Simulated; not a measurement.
# HgPt: all-electron results

```yaml
crystal:
  lattice:
    - [3.02366, 0.00000, 0.00000]
    - [0.00000, 3.02366, 0.00000]
    - [0.00000, 0.00000, 3.98766]
  atoms:
    - { symbol: Hg, position: [0.00000, 0.00000, 0.00000] }
    - { symbol: Pt, position: [0.50000, 0.50000, 0.50000] }
```

Atoms are numbered in the order listed.

Conventional cell: a = 3.024 Å, b = 3.024 Å, c = 3.988 Å, α = 90.00°, β = 90.00°, γ = 90.00°. Around Hg (atom 1) lie 8 Pt at 2.92 Å and 4 Hg at 3.02 Å. Around Pt (atom 2) lie 8 Hg at 2.92 Å and 4 Pt at 3.02 Å.

Structure from Materials Project entry mp-623 (possibly hypothetical), not relaxed further.

No spin–orbit coupling, which matters for the heavy atoms here.

Methods: DFT, PBE, all-electron LAPW, scalar-relativistic; DFT, PBE, PAW with the program's default frozen-core files, scalar-relativistic.

For LAPW: a Γ-centred 12×12×9 k mesh, Fermi–Dirac smearing of 0.05 eV, basis error target 1 meV/atom, no spin polarisation. PAW takes a cutoff of 420 eV at this cell. The runs share mesh, smearing and spin set-up. Values come from LAPW unless marked.

| Item | Value |
| --- | --- |
| Pressure at this cell | -13.5 kbar |
| Band gap | none: bands cross the Fermi level, a metal |
| Stress xx, yy, zz (compression positive) | -1.15, -1.15, -1.74 GPa |
| Density of states at the Fermi level (0.2 eV bin) | 0.56 states/eV per cell |
| Löwdin charges (with 0.44 e of the cell spilling out of the atomic basis, so their sizes and signs hang on that basis) | Hg1 0.81, Pt2 -0.37 e |
| Bader charges (from the PAW run) | Hg1 +0.25, Pt2 -0.25 e |
| Volume per atom | 18.23 Å³ |

Of two timed runs behind this (inputs of 2 atoms), the shorter took 12 s of wall time and the longer 43 s, on one thread of Intel Xeon 6975P-C (Granite Rapids). Launch command: `dft run input.yaml --threads 1 --pin off --max-ram 2048MiB --backend cpu --events-out ev --progress --plain --runs-dir out`. The hosts were shared, and the program was a development build.
